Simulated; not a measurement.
# TaMoW under changes of volume

One of the cells (16.472 Å³/atom); the others are scaled copies at fixed shape and fractional positions:

```
W Ta Mo
1.0
     0.00000    2.28605    6.74685
     1.60195    0.00000    6.74685
     1.60195    2.28605    0.00000
W Ta Mo
1 1 1
Direct
  0.33609 0.33609 0.66391
  0.66631 0.66631 0.33369
  0.99760 0.99760 0.00240
```

The cell comes from a database or a generator and needn't be the stable form of this composition.

* Program: an electronic-structure code
* Functional: LDA
* Potentials or basis: built-in PAW
* Cutoff: 420 eV (not typed: the program's choice for these potentials)
* k mesh: 10 × 10 × 10
* Occupations: fermi-dirac, width 0.05 eV
* Spin: no spin polarisation

```csv
volume (Å³/atom),energy over the lowest point (meV/atom),pressure (GPa),largest force (eV/Å)
15.484,5.15,5.7,0.164
15.813,0.00,-0.5,0.106
16.143,6.92,-6.1,0.065
16.472,24.70,-11.1,0.032
16.801,52.25,-15.6,0.044
17.131,88.57,-19.6,0.082
17.460,?,?,?
```

Q: What does the run at 17.460 Å³/atom give?

A: Energy over the lowest point 132.77 meV/atom; pressure -23.2 GPa; largest force 0.119 eV/Å.

Worked out: A Birch-Murnaghan fit of order 3 (a polynomial in V^(-2/3)) to the other rows has its minimum at 15.78 Å³/atom with B0 = V·E''(V) = 285 GPa and B' = 4.2 at fixed shape and positions, which overstates the stiffness. It gives 132.66 meV/atom at 17.460 Å³/atom, against the run's 132.77, and -dE/dV = -23.2 GPa, against -23.2.

Energies are extrapolated to zero smearing.

Caveats: the PAW data sets come from PBE, with cores solved anew for the run's functional, which leaves a small shift of forces and pressure.

Run times: 7 timed runs behind this (LDA single point; inputs of 3 atoms) took 14 to 21 s of wall time each (median 15 s), on 2 threads of Arm Neoverse N1. Launch command: `dft run input.yaml --threads 2 --pin off --max-ram 5632MiB --backend cpu --events-out ev --progress --plain --runs-dir out`. The hosts were shared, and the program was a development build.
